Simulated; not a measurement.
# MgBr2 (P-3m1) in the unnamed code: notebook

The runs below take MgBr2 through band structure, with HSE06, PBE0.

Everything below comes from runs of the unnamed code. Logs are shortened: lines on timing, memory, paths and dates and some standing lists are left out, and cuts for length are marked.

## Step 1: Starting point

It takes space group P-3m1 (No. 164, trigonal). Conventional cell: a = 3.810 Å, b = 3.810 Å, c = 6.260 Å, α = 90.00°, β = 90.00°, γ = 120.00°. Br (site symmetry 3m) has 3 Mg at 2.70 Å as nearest neighbours. Mg (site symmetry -3m) is surrounded by 6 Br at 2.70 Å.

## Step 2: Band structure, HSE06

Contents of input:

```
crystal:
  lattice:
    - [3.81, 0.0, 0.0]
    - [-1.905, 3.2995567884, 0.0]
    - [0.0, 0.0, 6.26]
  atoms:
    - { symbol: Br, position: [0.6666666667, 0.3333333333, 0.75] }
    - { symbol: Br, position: [0.3333333333, 0.6666666667, 0.25] }
    - { symbol: Mg, position: [0.0, 0.0, 0.0] }
hamiltonian:
  xc: hse06
  pseudopotentials: { kind: paw }
kpoints:
  mp_grid: { grid: [6, 6, 4] }
  band_path:
    path:
      - [[0.0, 0.0, 0.0], [0.5, 0.0, 0.0], [0.3333333333, 0.3333333333, 0.0], [0.0, 0.0, 0.0], [0.0, 0.0, 0.5], [0.5, 0.0, 0.5], [0.3333333333, 0.3333333333, 0.5], [0.0, 0.0, 0.5]]
      - [[0.5, 0.0, 0.5], [0.5, 0.0, 0.0]]
      - [[0.3333333333, 0.3333333333, 0.0], [0.3333333333, 0.3333333333, 0.5]]
    npoints: 4
scf:
  occupations: { method: fermi_dirac, width: 0.05 }
  n_extra_bands: 7
output:
  forces: true
  stress: true
  eigenvalues: true
  fatbands: false
  write_density: true
  write_potential: true
  elf: true
  volumetric_format: npy
```

Potentials or basis: unnamed-code PAW.

The program printed:

```text
Warning: output.stress: scf.convergence.dr2_threshold = 1e-7 eV (the SCF's general default) is looser than the 3e-10 eV advised for a printed stress (1e-10 eV for each atom of the cell: 3). What an SCF threshold leaves in a stress goes as its square root, and in the free energy as the threshold itself, and one threshold admits the most on a small cell: of the crystals measured, under no hybrid functional and no lock of the moments, on runs that ended without the residual-converged pass, on stresses that held no estimate of that error, the worst erred by over 100 MPa in a component at 1e-7 eV an atom and by under 5 at 1e-10. Set scf.convergence.dr2_threshold to 3e-10 eV or tighter. The threshold is an SCF's pass mark: one that does not reach it within its budget of iterations ends unconverged, or closes short of it on a stop that the run arms, and scf.convergence.dr2_threshold's page says what that costs each kind of run
Warning: output.stress: scf.exx.energy_threshold = 1e-6 eV is looser than the 3e-8 eV advised for a stress under a hybrid functional (1e-8 eV for each atom of the cell: 3). Every SCF of the exchange loop can meet its threshold on dr2 while the loop round them stops early: no threshold on dr2 bounds what that leaves in the stress. Set scf.exx.energy_threshold to 3e-8 eV or tighter. The threshold is the loop's pass mark: a loop that does not reach it within its budget of cycles ends unconverged, and scf.exx.energy_threshold's page has the law
scf.n_extra_bands = 7 over 12 filled bands (N_el = 24.0): the run solves 19 bands
GPUs: using 1 of 1 available (devices: 1).
Engine: dft, x86_64-unknown-linux-gnu
Pseudopotentials: kind: paw
Pseudopotential: Br, paw, valence charge 7, recommended cutoff 420 eV (normal), Br.paw
Pseudopotential: Mg, paw, valence charge 10, recommended cutoff 420 eV (normal), Mg.paw
Functional definition: HSE06
  parameter a = 0.25
  parameter omega = 0.11/bohr
  exchange = pbe_x - a*pbe_x_sr(omega) + a*exact_x_sr(omega)
  correlation = pbe_c
device memory: the entry about to start is reckoned to put 0.7 GiB on a device that reports 44.1 GiB free (of which the cap on the GPU budget leaves the run 18.0 GiB)
GPU FFT provider: cuFFT
GPU libraries: cuBLAS 13.8.2, cuFFT 12.4.0, cuSOLVER 12.3.4
Crystal: 3 atoms, lattice volume = 78.696 Å³
Basis set: ecut = 420 eV, 1521 PW (Γ), exchange–correlation on 54×54×90 points (8 copies of the dense FFT grid, shifted against one another)
Bands: 19, of which v1, the nominal top of the filled ones, is band 12 counted from 1 (11 counted from 0)
Symmetry: 12 space group operations
Space group: P-3m1 (ITA 164), of the structure as read, at distance tolerance 4.3e-5 Å
k-points: 24 of 144
Non-local potential: Br, projectors of the file, l = 0: 2, l = 1: 2, l = 2: 2
Non-local potential: Mg, projectors of the file, l = 0: 3, l = 1: 2, l = 2: 1
PAW form: soft (Blöchl's): semilocal exchange-correlation on the pseudo side does not see the compensation charge
PAW frozen core: Br, regenerated for the run's functional, and the local potential with it (the file was generated under x = pbe(κ = 0.804, μ = 0.2195149727645171), c = pbe(β = 0.06672455060314922))
PAW frozen core: Mg, regenerated for the run's functional, and the local potential with it (the file was generated under x = pbe(κ = 0.804, μ = 0.2195149727645171), c = pbe(β = 0.06672455060314922))
PAW one-centre angular grid: Br, 110 points (default); XC on 64 Gauss nodes
PAW one-centre angular grid: Mg, 110 points (default); XC on 96 Gauss nodes
Initial density: superposition of atomic densities (neutral atoms: chi_scale 0, normalization atom), corrected by the library's trained network
Initial wavefunctions: pseudopotential atomic-orbital guess
GPU buffer pool allocated for 32805 grid points (all kernels)
GPU transforms: local potential and band sums: pruned to the plane-wave sphere, on 25×25×45
Functional: x = pbe(κ = 0.804, μ = 0.2195149727645171), c = pbe(β = 0.06672455060314922), warm-up for x = pbe(κ = 0.804, μ = 0.2195149727645171) + 0.25 (exact − pbe) at short range (hse, ω = 0.20786987370883472 Å⁻¹), c = pbe(β = 0.06672455060314922); HSE06 as pw.x's `hse` composes it (authors' and Libxc's form: `xc: wpbeh`)
SCF iter   1: F=—  HF=-7494.607405 eV  |F-HF|=—  |Δ(HF+E_count)|=         —  Δρ=1.64e-3  dr2=2.78e-3  ethr=1.77e-3  ⟨swp⟩=10.8  Hψ=2402  notcnv=0
preconditioner: auto → none  [insulator: Δε(μ)=4.245 eV  Ē_g=12.997 eV  σ=0.050 eV  W_gap=1.00  n_scr=22 (ndim 8)  ℏωp=16.7 eV  f_vac=0.025  D(μ)=0.00/eV (n_scr^D=0)]
iter 2 solved again at ethr=4.77e-7 eV; its pass at ethr=1.16e-5 eV (dr2=1.15e-4 eV) is discarded
SCF iter   2: F=-7494.606696 eV  HF=-7494.606733 eV  |F-HF|=3.73e-5  |Δ(HF+E_count)|=   6.72e-4  Δρ=3.39e-4  dr2=1.15e-4  ethr=4.77e-7  ⟨swp⟩=2.4  Hψ=2031  notcnv=0  defer=2
SCF 1 stopped early in 2 iterations: F = -7494.606696 eV  dr2 = 1.15e-4
device memory: the entry about to start is reckoned to put 1.3 GiB on a device that reports 41.5 GiB free (of which the cap on the GPU budget leaves the run 18.0 GiB)
GPU FFT provider: cuFFT
GPU libraries: cuBLAS 13.8.2, cuFFT 12.4.0, cuSOLVER 12.3.4
Initial density: handed on by an earlier stage of this run
Initial wavefunctions: those handed on with the density
GPU buffer pool allocated for 32805 grid points (all kernels)
[... 18 lines left out ...]
Exchange kernel: α = 0.2500, screened, ω = 0.2079 Å⁻¹, Wigner–Seitz truncation, v(0) = 1046.6019 eV·Å³, q-mesh 6×6×4, nearest image of the exchange supercell L = 22.86 Å, pair-density grid 18×18×27, without the augmentation charges, whose exchange is taken in its separable form by FFT convolution over the k-point mesh (sized by the pseudopotential files, 24×24×45 at the most), smooth part of the exact exchange by density-matrix convolution in up to 2.95 GiB of GPU memory as planned if the GPU has room (build and FFT work areas not counted)
Frozen-core exchange: fock
SCF iter   1: F=—  HF=-7498.901332 eV  |F-HF|=—  |Δ(HF+E_count)|=         —  Δρ=3.31e-5  dr2=3.99e-7  ethr=7.49e-7  ⟨swp⟩=4.3  Hψ=989  notcnv=0
preconditioner: auto → none  [insulator: Δε(μ)=5.479 eV  Ē_g=14.675 eV  σ=0.050 eV  W_gap=1.00  n_scr=22 (ndim 8)  ℏωp=16.7 eV  f_vac=0.027  D(μ)=0.00/eV (n_scr^D=0)]
SCF iter   2: F=—  HF=-7498.901333 eV  |F-HF|=—  |Δ(HF+E_count)|=   5.77e-7  Δρ=1.99e-5  dr2=1.70e-7  ethr=1.57e-9  ⟨swp⟩=4.0  Hψ=1214  notcnv=0
SCF iter   3: F=—  HF=-7498.901333 eV  |F-HF|=—  |Δ(HF+E_count)|=   4.68e-8  Δρ=5.81e-6  dr2=4.00e-8  ethr=6.20e-10  ⟨swp⟩=3.0  Hψ=956  notcnv=0
SCF iter   4: F=—  HF=-7498.901333 eV  |F-HF|=—  |Δ(HF+E_count)|=   9.30e-8  Δρ=4.03e-6  dr2=1.47e-8  ethr=1.05e-10  ⟨swp⟩=4.8  Hψ=1318  notcnv=0  defer=3
SCF iter   5: F=—  HF=-7498.901333 eV  |F-HF|=—  |Δ(HF+E_count)|=   5.39e-9  Δρ=2.01e-6  dr2=3.16e-9  ethr=5.69e-11  ⟨swp⟩=2.9  Hψ=820  notcnv=0  defer=1
SCF iter   6: F=-7498.901333 eV  HF=-7498.901333 eV  |F-HF|=1.04e-10  |Δ(HF+E_count)|=  7.72e-10  Δρ=5.46e-7  dr2=2.43e-10  ethr=8.85e-12  ⟨swp⟩=3.1  Hψ=900  notcnv=0  defer=1
SCF 3 converged in 6 iterations: F = -7498.901333 eV  dr2 = 2.43e-10
  Residual-converged pass: ⟨swp⟩=3.4  Hψ=1035  notcnv=0  max |occ|·‖R‖ = 5.3e-7 eV (tolerance 5.4e-7 eV)  dr2=2.42e-10  dr2_onsite=1.41e-11  max |Δocc| = 0.0e0
hybrid outer 2: dexx = +2.661e-7 eV, tail = 2.45e-8 eV, Δε = 1.61e-3 eV (about 5.34e-5 eV left of the loop's levels), ΔF = 3.78e-3 eV/Å (tail 1.51e-3)
GPU FFT provider: cuFFT
GPU libraries: cuBLAS 13.8.2, cuFFT 12.4.0, cuSOLVER 12.3.4
GPU buffer pool allocated for 32805 grid points (all kernels)
GPU transforms: local potential and band sums: pruned to the plane-wave sphere, on 25×25×45
Exchange kernel: α = 0.2500, screened, ω = 0.2079 Å⁻¹, Wigner–Seitz truncation, v(0) = 1046.6019 eV·Å³, q-mesh 6×6×4, nearest image of the exchange supercell L = 22.86 Å, pair-density grid 18×18×27, without the augmentation charges, whose exchange is taken in its separable form by FFT convolution over the k-point mesh (sized by the pseudopotential files, 24×24×45 at the most), smooth part of the exact exchange by density-matrix convolution in up to 2.95 GiB of GPU memory as planned if the GPU has room (build and FFT work areas not counted)
Frozen-core exchange: fock
SCF iter   1: F=—  HF=-7498.901333 eV  |F-HF|=—  |Δ(HF+E_count)|=         —  Δρ=8.00e-7  dr2=1.86e-10  ethr=5.10e-10  ⟨swp⟩=6.2  Hψ=1104  notcnv=0
preconditioner: auto → none  [insulator: Δε(μ)=5.479 eV  Ē_g=14.674 eV  σ=0.050 eV  W_gap=1.00  n_scr=22 (ndim 8)  ℏωp=16.7 eV  f_vac=0.027  D(μ)=0.00/eV (n_scr^D=0)]
SCF iter   2: F=-7498.901333 eV  HF=-7498.901333 eV  |F-HF|=3.64e-11  |Δ(HF+E_count)|=  3.36e-10  Δρ=3.38e-7  dr2=6.80e-11  ethr=1.00e-12  ⟨swp⟩=4.0  Hψ=1240  notcnv=0
SCF 4 converged in 2 iterations: F = -7498.901333 eV  dr2 = 6.80e-11
  Residual-converged pass: ⟨swp⟩=2.0  Hψ=527  notcnv=0  max |occ|·‖R‖ = 1.1e-6 eV (tolerance 1.1e-6 eV)  dr2=6.79e-11  dr2_onsite=4.78e-12  max |Δocc| = 0.0e0
hybrid outer 3: dexx = +1.134e-10 eV, tail = 1.52e-10 eV, Δε = 2.21e-5 eV (about 2.95e-6 eV left of the loop's levels), ΔF = 5.48e-5 eV/Å (tail 9.49e-5)
device memory: the entry about to start is reckoned to put 0.4 GiB on a device that reports 42.0 GiB free (of which the cap on the GPU budget leaves the run 18.0 GiB)
NSCF: frozen V_eff on 39 k-points, pencils in batches of 32, up to order 84
hybrid SCF converged: 3 outer / 14 inner (+2 warm-up), last move |dexx| = 1.13e-10 eV, tail = 1.52e-10 eV
Stability not checked: this state was not tested for a lower state beside it, because the functional holds exact exchange (a hybrid, or Hartree-Fock), whose exchange loop this test does not read (fock_operator; see scf.lower_state_search)
Free energy (F): -7498.901333 eV
Frozen-core exchange: fock
Harris-Foulkes:  -7498.901333 eV  (|F-HF|=3.64e-11)
Internal energy: -7498.901333 eV  (E = F + TS)
E sigma→0 (E₀):  -7498.901333 eV
Fermi energy:    4.822577 eV
--- Per-component energies (eV) ---
  E_band       = -451.433470
  E_kinetic    = 343.099125
  E_local      = -2328.423541  (includes V_loc(G=0)·N_el)
  E_nonlocal   = 234.727145
  E_hartree    = 824.923195
  E_xc         = -440.839217
  E_vxc        = -197.286763  (∫ρ·V_xc dr)
  E_exx        = -77.959959  (= α·E_x^exact, valence–valence)
  E_paw        = -4829.694487  (= ΣΔE_a)
  E_vpaw       = 2.524209  (= ΣTr[D̂ρ^β])
  E_aug_tail   = -0.000008  (compensation charges beyond the density's cutoff)
  E_ewald      = -1223.972271
  E_core_change = -0.761317  (= ΣΔE_core)
  E_smearing   = -0.000000  (= −TS)
  E_closure    = -0.000000  (closes the sum)
  Σ components = -7498.901333   (vs F -7498.901333, Δ=0.00e0)
--- Forces (eV/Å), atoms counted from 1 ---
  atom   1  Br    -0.00000000    -0.00000000     0.49497902
  atom   2  Br    -0.00000000     0.00000000    -0.49497902
  atom   3  Mg     0.00000000    -0.00000000     0.00000000
  max |Σ_I F_I| component: 1.85e-17 eV/Å
--- Stress (GPa, compression-positive) ---
        0.200603       0.000000       0.000000
        0.000000       0.200603       0.000000
        0.000000       0.000000      -1.063121
  P = ⅓ Tr σ = -0.2206 GPa (-2.206 kbar)
--- Band table (eV; the first three rows and the last of 24) ---
  k-point 0: bands = ["-77.2095", "-42.1083", "-42.1083", "-42.1044", "-12.9402", "-12.2213", "-1.7268", "1.5769", "1.5769", "1.9970", "1.9970", "2.0525", "7.5317", "9.2589", "12.4141", "12.4141", "12.9117", "13.7126", "13.7126"]
  k-point 1: bands = ["-77.2095", "-42.1083", "-42.1083", "-42.1044", "-12.8625", "-12.3199", "-1.3592", "1.3667", "1.6249", "1.6249", "1.9459", "1.9459", "8.1737", "9.3026", "12.2919", "12.2919", "12.8409", "13.4632", "13.4632"]
  k-point 2: bands = ["-77.2095", "-42.1083", "-42.1083", "-42.1044", "-12.7380", "-12.4648", "-0.7377", "0.4835", "1.6979", "1.6979", "1.8700", "1.8700", "8.9100", "9.2475", "12.1996", "12.1996", "12.8094", "13.2444", "13.2444"]
  k-point 23: bands = ["-77.2093", "-42.1109", "-42.1109", "-42.1038", "-12.0514", "-12.0514", "-0.9769", "-0.8457", "-0.8457", "-0.2278", "1.4744", "1.4744", "9.8415", "10.4382", "10.4382", "12.7354", "13.4067", "14.1139", "14.1139"]
```

Wall time 1.7 min (1 × NVIDIA H100 80GB HBM3 with 2 threads of AMD EPYC 7R13 (Zen 3), shared host); peak memory 2.3 GiB.

Results:

```
Free energy             : -7498.9013 eV
Pressure                : -0.2 GPa
Largest force           : 0.495 eV/Å
Band gap on the k mesh  : 5.48 eV, direct
Band gap along the path : 5.48 eV, direct
```

Forces on the atoms (eV/Å):
```
Br   0.000  0.000  0.495
Br   0.000  0.000 -0.495
Mg   0.000  0.000  0.000
```

Levels at the corners of the path, in eV from the valence-band top:
| point | band 10 | band 11 | band 12 | band 13 | band 14 | band 15 |
| --- | --- | --- | --- | --- | --- | --- |
| Γ | -0.06 | -0.06 | 0.00 | 5.48 | 7.21 | 10.36 |
| M | -1.35 | -0.94 | -0.48 | 6.63 | 7.82 | 8.03 |
| K | -1.88 | -1.33 | -1.33 | 6.81 | 9.73 | 9.73 |
| Γ | -0.06 | -0.06 | 0.00 | 5.48 | 7.21 | 10.36 |
| A | -0.35 | -0.18 | -0.18 | 6.86 | 7.20 | 10.15 |
| L | -1.12 | -0.85 | -0.76 | 6.40 | 7.50 | 8.46 |
| H | -2.28 | -0.58 | -0.58 | 7.79 | 8.39 | 8.39 |
| A | -0.35 | -0.18 | -0.18 | 6.86 | 7.20 | 10.15 |
| L | -1.12 | -0.85 | -0.76 | 6.40 | 7.50 | 8.46 |
| M | -1.35 | -0.94 | -0.48 | 6.63 | 7.82 | 8.03 |
| K | -1.88 | -1.33 | -1.33 | 6.81 | 9.73 | 9.73 |
| H | -2.28 | -0.58 | -0.58 | 7.79 | 8.39 | 8.39 |

Caveat: the cell's inner coordinates are idealised or old, which leaves forces on the atoms; this functional lacks dispersion, which binds the layers, so the pressure and a relaxed spacing across them are unreliable; the PAW data sets come from PBE, with cores solved anew for the run's functional, which leaves a small shift of forces and pressure; the thresholds are loose for stress.

## Step 3: Band structure, PBE0

Changes to input since step 2:

```diff
@@ -10,3 +10,3 @@
 hamiltonian:
-  xc: hse06
+  xc: pbe0
   pseudopotentials: { kind: paw }
```

Potentials or basis: unnamed-code PAW.

Run time: 32 s. Hardware: 1 × NVIDIA H100 80GB HBM3 with 2 threads of AMD EPYC 7R13 (Zen 3), shared host; peak memory 2.4 GiB.

The run converged. Its results:

- Free energy: -7498.8849 eV
- Pressure: -0.2 GPa
- Largest force: 0.489 eV/Å
- Band gap on the k mesh: 6.18 eV, direct
- Band gap along the path: 6.18 eV, direct

Forces in eV/Å, atoms in the order of the input:
```
Br   0.000  0.000  0.489
Br   0.000  0.000 -0.489
Mg   0.000  0.000  0.000
```

Stress tensor (GPa, compression positive):
```
 0.18  0.00  0.00
 0.00  0.18  0.00
 0.00  0.00 -1.07
```

Levels at the corners of the path, in eV from the valence-band top:
```csv
point,band 8,band 9,band 10,band 11,band 12,band 13,band 14,band 15,band 16,band 17
Γ,-0.48,-0.48,-0.06,-0.06,0.00,6.18,7.92,11.12,11.12,11.61
M,-2.94,-2.00,-1.37,-0.96,-0.48,7.36,8.54,8.76,11.04,11.69
K,-2.45,-2.45,-1.91,-1.35,-1.35,7.56,10.48,10.48,11.20,12.30
Γ,-0.48,-0.48,-0.06,-0.06,0.00,6.18,7.92,11.12,11.12,11.61
A,-1.60,-0.36,-0.36,-0.19,-0.19,7.58,7.91,10.90,10.90,11.51
L,-3.45,-1.14,-1.13,-0.86,-0.77,7.13,8.22,9.19,10.03,11.92
H,-2.94,-2.94,-2.32,-0.59,-0.59,8.55,9.12,9.12,11.42,12.12
A,-1.60,-0.36,-0.36,-0.19,-0.19,7.58,7.91,10.90,10.90,11.51
L,-3.45,-1.14,-1.13,-0.86,-0.77,7.13,8.22,9.19,10.03,11.92
M,-2.94,-2.00,-1.37,-0.96,-0.48,7.36,8.54,8.76,11.04,11.69
K,-2.45,-2.45,-1.91,-1.35,-1.35,7.56,10.48,10.48,11.20,12.30
H,-2.94,-2.94,-2.32,-0.59,-0.59,8.55,9.12,9.12,11.42,12.12
```

Caveat: the cell's inner coordinates are idealised or old, which leaves forces on the atoms; this functional lacks dispersion, which binds the layers, so the pressure and a relaxed spacing across them are unreliable; the PAW data sets come from PBE, with cores solved anew for the run's functional, which leaves a small shift of forces and pressure; the thresholds are loose for stress.
